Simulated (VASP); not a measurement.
# MgTe (P6_3mc) in VASP: reference runs, part 2 of 2

VASP 6.6.1. Earlier steps stand in the parts before.

### Step 5. Equation of state, PBE, 31.13 Å³/atom (volume scaled by 0.96)

INCAR reads:

```
  ALGO = Normal
  EDIFF = 1E-7
  ENCUT = 520
  GGA = PE
  ISIF = 2
  ISMEAR = -1
  LASPH = True
  LCHARG = False
  LREAL = False
  LWAVE = False
  NBANDS = 16
  NELM = 80
  PREC = Accurate
  SIGMA = 0.05
```

KPOINTS reads:

```
k-points
0
Gamma
  7 7 4
```

POSCAR reads:

```
MgTe
1.0
    4.4589114304      0.0000000000      0.0000000000
   -2.2294557152      3.8615305719      0.0000000000
    0.0000000000      0.0000000000      7.2309338019
Te Mg
2 2
Direct
    0.6666666667      0.3333333333      0.8850000000
    0.3333333333      0.6666666667      0.3850000000
    0.6666666667      0.3333333333      0.5000000000
    0.3333333333      0.6666666667      0.0000000000
```

Started as:

```console
cat potpaw_PBE.64/Te/POTCAR potpaw_PBE.64/Mg/POTCAR > POTCAR
mpirun -np 1 vasp_std > vasp.out
```

Wall time 50 s (1 thread of Intel Xeon Platinum 8488C (Sapphire Rapids), shared host); peak memory 0.26 GiB.

The run converged. Its results:

```
Free energy            : -12.6318 eV
Pressure               : 4.3 GPa
Largest force          : 0.259 eV/Å
Band gap on the k mesh : 2.75 eV, direct
```

Caveat: spin-orbit coupling is left out, which moves the levels of the heavy elements; an odd mesh through Γ misses points on the zone boundary, where band edges often lie.

### Step 6. Equation of state, PBE, 31.77 Å³/atom (volume scaled by 0.98)

INCAR reads:

```
SYSTEM = MgTe
PREC = Accurate
ENCUT = 520
EDIFF = 1E-7
ISMEAR = -1
SIGMA = 0.05
LREAL = .FALSE.
LASPH = .TRUE.
NELM = 100
ALGO = Normal
ISIF = 2
LWAVE = .FALSE.
LCHARG = .FALSE.
GGA = PE
NBANDS = 16
```

KPOINTS reads:

```
Automatic mesh
0
G
  7 7 4
  0 0 0
```

POSCAR reads:

```
MgTe
1.0
    4.4896635155      0.0000000000      0.0000000000
   -2.2448317577      3.8881626588      0.0000000000
    0.0000000000      0.0000000000      7.2808038868
Te Mg
2 2
Direct
    0.6666666667      0.3333333333      0.8850000000
    0.3333333333      0.6666666667      0.3850000000
    0.6666666667      0.3333333333      0.5000000000
    0.3333333333      0.6666666667      0.0000000000
```

Potentials or basis: VASP PAW PBE potentials, release 64 (Te, Mg).

Started as:

```console
cat potpaw_PBE.64/Te/POTCAR potpaw_PBE.64/Mg/POTCAR > POTCAR
mpirun -np 1 vasp_std > vasp.out
```

Wall time 45 s (1 thread of Intel Xeon Platinum 8488C (Sapphire Rapids), shared host); peak memory 0.25 GiB.

The run converged. Its results:

```yaml
Free_energy: -12.6938 eV
Pressure: 3.3 GPa
Largest_force: 0.247 eV/Å
Band_gap_on_the_k_mesh: 2.65 eV, direct
```

Caveat: spin-orbit coupling is left out, which moves the levels of the heavy elements; an odd mesh through Γ misses points on the zone boundary, where band edges often lie.

### Step 7. Equation of state, PBE, 33.07 Å³/atom (volume scaled by 1.02)

INCAR reads:

```
SYSTEM = MgTe
PREC = Accurate
ENCUT = 520
EDIFF = 1E-7
ISMEAR = -1
SIGMA = 0.05
LREAL = .False.
LASPH = .True.
NELM = 60
ALGO = Normal
ISIF = 2
LWAVE = .False.
LCHARG = .False.
GGA = PE
NBANDS = 16
```

KPOINTS reads:

```
regular mesh
0
Gamma
  7 7 4
  0 0 0
```

POSCAR reads:

```
MgTe
1.0
    4.5499346472      0.0000000000      0.0000000000
   -2.2749673236      3.9403589900      0.0000000000
    0.0000000000      0.0000000000      7.3785444611
Te Mg
2 2
Direct
    0.6666666667      0.3333333333      0.8850000000
    0.3333333333      0.6666666667      0.3850000000
    0.6666666667      0.3333333333      0.5000000000
    0.3333333333      0.6666666667      0.0000000000
```

Started as:

```console
cat potpaw_PBE.64/Te/POTCAR potpaw_PBE.64/Mg/POTCAR > POTCAR
mpirun -np 1 vasp_std > vasp.out
```

Run time: 40 s. Hardware: 1 thread of Intel Xeon Platinum 8488C (Sapphire Rapids), shared host; peak memory 0.26 GiB.

Results (log left out):

| Property | Result |
| --- | --- |
| Free energy | -12.7721 eV |
| Pressure | 1.6 GPa |
| Largest force | 0.224 eV/Å |
| Band gap on the k mesh | 2.46 eV, direct |

Caveat: spin-orbit coupling is left out, which moves the levels of the heavy elements.

### Step 8. Equation of state, PBE, 33.72 Å³/atom (volume scaled by 1.04)

INCAR reads:

```
PREC     = Accurate       # precision mode
ENCUT    = 520            # plane-wave cutoff, eV
EDIFF    = 1E-7           # SCF threshold, eV
ISMEAR   = -1             # smearing method
SIGMA    = 0.05           # smearing width, eV
LREAL    = F              # projectors in reciprocal space
LASPH    = T              # aspherical terms in the spheres
NELM     = 60             # most SCF steps
ALGO     = Normal         # electronic algorithm
ISIF     = 2              # what is computed and relaxed
LWAVE    = F              # write WAVECAR
LCHARG   = F              # write CHGCAR
GGA      = PE             # functional
NBANDS   = 16             # bands
```

KPOINTS reads:

```
regular mesh
0
Gamma
  7 7 4
```

POSCAR reads:

```
MgTe
1.0
    4.5794805053      0.0000000000      0.0000000000
   -2.2897402526      3.9659464537      0.0000000000
    0.0000000000      0.0000000000      7.4264584300
Te Mg
2 2
Direct
    0.6666666667      0.3333333333      0.8850000000
    0.3333333333      0.6666666667      0.3850000000
    0.6666666667      0.3333333333      0.5000000000
    0.3333333333      0.6666666667      0.0000000000
```

Started as:

```console
cat potpaw_PBE.64/Te/POTCAR potpaw_PBE.64/Mg/POTCAR > POTCAR
mpirun -np 1 vasp_std > vasp.out
```

Run time: 45 s. Hardware: 1 thread of Intel Xeon Platinum 8488C (Sapphire Rapids), shared host; peak memory 0.26 GiB.

Results (log left out):

```yaml
Free_energy: -12.7914 eV
Pressure: 0.8 GPa
Largest_force: 0.214 eV/Å
Band_gap_on_the_k_mesh: 2.37 eV, direct
```

Caveat: spin-orbit coupling is left out, which moves the levels of the heavy elements.

### Step 9. Equation of state, PBE, 34.37 Å³/atom (volume scaled by 1.06)

INCAR reads:

```
SYSTEM = MgTe
PREC     = Accurate       ! precision mode
ENCUT    = 520            ! plane-wave cutoff, eV
EDIFF    = 1E-7           ! SCF threshold, eV
ISMEAR   = -1             ! smearing method
SIGMA    = 0.05           ! smearing width, eV
LREAL    = .FALSE.        ! projectors in reciprocal space
LASPH    = .TRUE.         ! aspherical terms in the spheres
NELM     = 60             ! most SCF steps
ALGO     = Normal         ! electronic algorithm
ISIF     = 2              ! what is computed and relaxed
LWAVE    = .FALSE.        ! write WAVECAR
LCHARG   = .FALSE.        ! write CHGCAR
GGA      = PE             ! functional
NBANDS   = 16             ! bands
```

KPOINTS reads:

```
regular mesh
0
G
  7 7 4
  0 0 0
```

POSCAR reads:

```
MgTe
1.0
    4.6086499573      0.0000000000      0.0000000000
   -2.3043249787      3.9912079402      0.0000000000
    0.0000000000      0.0000000000      7.4737619884
Te Mg
2 2
Direct
    0.6666666667      0.3333333333      0.8850000000
    0.3333333333      0.6666666667      0.3850000000
    0.6666666667      0.3333333333      0.5000000000
    0.3333333333      0.6666666667      0.0000000000
```

Potentials or basis: VASP PAW PBE potentials, release 64 (Te, Mg).

Started as:

```console
cat potpaw_PBE.64/Te/POTCAR potpaw_PBE.64/Mg/POTCAR > POTCAR
mpirun -np 1 vasp_std > vasp.out
```

Wall time 43 s (1 thread of Intel Xeon Platinum 8488C (Sapphire Rapids), shared host); peak memory 0.26 GiB.

The run converged. Its results:

* Free energy: -12.7989 eV
* Pressure: 0.1 GPa
* Largest force: 0.204 eV/Å
* Band gap on the k mesh: 2.29 eV, direct

Caveat: spin-orbit coupling is left out, which moves the levels of the heavy elements.

### Step 10. Equation of state, PBE

No new run: the results of the series are fitted here.

Results:

| Item | Value |
| --- | --- |
| Equilibrium volume | 34.50 Å³/atom (rough: see the caveat) |
| Bulk modulus at fixed shape and positions | 34 GPa (rough) |

Energy against volume, from the lowest point:
```csv
volume (Å³/atom),energy (meV/atom)
30.477,61.60
31.126,41.79
31.774,26.30
32.423,14.72
33.071,6.70
33.720,1.89
34.368,0.00
```

Caveat: the minimum lies near or beyond the end of the volumes run; the cell was scaled at fixed shape and fractional positions, which overstates the stiffness of a crystal with free parameters, most of all of layers and chains. Spin-orbit coupling is left out, which matters for the levels of Te.

### Step 11. Summary

| task | cell | gap on the mesh (eV) | pressure (GPa) | largest force (eV/Å) |
| --- | --- | --- | --- | --- |
| single point | as given | 2.55 | 2.4 | 0.24 |
| single point | atoms moved at random, drawn with an rms of 0.05 Å | 2.52 | 2.5 | 0.72 |
| equation of state | as given | - | - | - |

Alike in all rows: level PBE; potentials or basis VASP PAW PBE potentials, release 64 (Te, Mg); no spin polarisation; k mesh 7 × 7 × 4; cutoff (eV) 520; smearing fermi-dirac 0.05 eV.

Caveats: spin-orbit coupling is left out, which moves the levels of the heavy elements (some runs); an odd mesh through Γ misses points on the zone boundary, where band edges often lie (some runs); the minimum lies near or beyond the end of the volumes run (some runs); the cell was scaled at fixed shape and fractional positions, which overstates the stiffness of a crystal with free parameters, most of all of layers and chains (some runs).

Absolute energies hang on the potentials; compare differences alone.
